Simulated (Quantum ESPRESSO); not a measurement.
**NiS in Quantum ESPRESSO: convergence with smearing width**

Input of the first run (smearing width 0.5 eV); the others differ in this setting and in those tied to it:

pw.in

```
&CONTROL
  calculation = 'scf'
  prefix = 'pwscf'
  outdir = './tmp'
  pseudo_dir = './pseudo'
  tprnfor = .true.
  tstress = .true.
  disk_io = 'nowf'
/
&SYSTEM
  ibrav = 0
  nat = 4
  ntyp = 2
  ecutwfc = 104
  nbnd = 36
  occupations = 'smearing'
  smearing = 'mp'
  degauss = 0.03674932
  nspin = 2
  starting_magnetization(1) = 0.0556
  starting_magnetization(2) = 0
/
&ELECTRONS
  conv_thr = 8d-10
  electron_maxstep = 120
  mixing_beta = 0.3
/
ATOMIC_SPECIES
Ni    58.6934 Ni.upf
S     32.0600 S.upf
CELL_PARAMETERS angstrom
   3.4250000000    0.0000000000    0.0000000000
  -1.7125000000    2.9661370080    0.0000000000
   0.0000000000    0.0000000000    5.3400000000
ATOMIC_POSITIONS crystal
Ni     0.0000000000    0.0000000000    0.5000000000
Ni     0.0000000000    0.0000000000    0.0000000000
S      0.6666666667    0.3333333333    0.7500000000
S      0.3333333333    0.6666666667    0.2500000000
K_POINTS automatic
5 5 3 0 0 0
```

Potentials or basis: PseudoDojo 0.4 SR PBE stringent.

The run is started by

```bash
$ OMP_NUM_THREADS=1 pw.x -in pw.in > pw.out
```

Hardware: 1 thread of Intel(R) Xeon(R) Platinum 8488C (Sapphire Rapids), on a shared host.

Question: The values tried are 0.5 eV, 0.3 eV, 0.2 eV, 0.136 eV, 0.1 eV, 0.05 eV, 0.025 eV, 0.01 eV, loosest first. From which on does the energy stay within 1 meV/atom of the tightest run that finished?

Answer: From 0.2 eV on.

| smearing width | energy less the tightest run, at zero smearing (meV/atom) | pressure (GPa) | absolute moment (μB) | SCF cycles | CPU time (s) | peak memory (GiB) |
| --- | --- | --- | --- | --- | --- | --- |
| 0.5 eV | -3.52 | -1.91 | 0.00 | 15 | 83 | 0.19 |
| 0.3 eV | -2.22 | -1.77 | 0.00 | 16 | 91 | 0.19 |
| 0.2 eV | -0.30 | -1.74 | 0.00 | 17 | 97 | 0.19 |
| 0.136 eV | 0.12 | -1.71 | 0.29 | 16 | 89 | 0.2 |
| 0.1 eV | 0.02 | -1.71 | 0.34 | 14 | 76 | 0.19 |
| 0.05 eV | -0.01 | -1.72 | 0.33 | 14 | 73 | 0.19 |
| 0.025 eV | 0.04 | -1.67 | 0.32 | 13 | 68 | 0.2 |
| 0.01 eV | 0.00 | -1.62 | 0.32 | 14 | 75 | 0.19 |

Against the tightest run, the pressure stays within 0.1 GPa from 0.025 eV on; the absolute moment stays within 0.02 μB from 0.05 eV on. Narrower smearing needs a denser k mesh, so at a fixed mesh the narrowest width isn't the most accurate. The tightest run that finished is the yardstick and may itself not be fully converged.

Caveat, for the tightest run too: the k mesh is coarse (spacing up to 0.42 Å⁻¹), so the values aren't converged.

The version of Quantum ESPRESSO was 7.5.
